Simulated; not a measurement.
## Notes on ZrCl₂

```xyz
3
Lattice="1.6921 0.9770 6.4644 -1.6921 0.9770 6.4644 0.0000 -1.9539 6.4644" Properties=species:S:1:pos:R:3 pbc="T T T"
Cl    0.0000    0.0000    8.1645
Zr    0.0000    0.0000    0.0000
Cl    0.0000    0.0000    4.7707
```

Single point with PBE, no spin polarisation. Cutoff 420 eV, PAW datasets, 9×9×9 Γ-centred k mesh, gaussian filling (width 0.0446 eV).

Problem. What is the character of the valence top and the conduction bottom?

Solution. Within 0.7 eV of the edges, the states project mainly on Zr d (84 %) below the gap and on Zr d (75 %) and Cl p (18 %) above it.

Problem. Is it stable against the elements?

Solution. -1.70 eV an atom against the elements' usual phases (free molecules for gases, crystals otherwise, with no correction for O₂ or N₂), so it is bound against them; other compounds may still compete. Relaxing would lower it.

Problem. What does the stress say?

Solution. The pressure is 2.6 GPa (compression positive), so with the atoms held at these fractions the cell would first expand.

Problem. Metal or insulator? Give the gap.

Solution. The gap is 0.87 eV, indirect (the least direct gap found is 1.47 eV). A semilocal functional usually gives too small a gap.

Problem. Which element gives electrons and which takes them?

Solution. Bader charges in e: Zr +1.39, Cl -0.69. In the mean Zr gives up most and Cl takes most.

Problem. Which atom feels the largest force, and which way?

Solution. The largest is on Cl3: 0.14 eV/Å, components (0.00, 0.00, -0.14). It makes 131° with the line to a nearest neighbour, Zr2 at 2.59 Å.

Problem. What do density and ELF say about some of the short contacts?

Solution. Zr–Cl at 2.59 Å: least valence density 0.34 e/Å³ and ELF 0.16 there. These are pseudo-fields; inside the PAW spheres they differ from the all-electron ones.

Origin: a database entry at a rescaled volume.

Timing: the run behind this (3 atoms in its input) needed 29 s (wall time) on one thread (processor not recorded). The program was a development build.
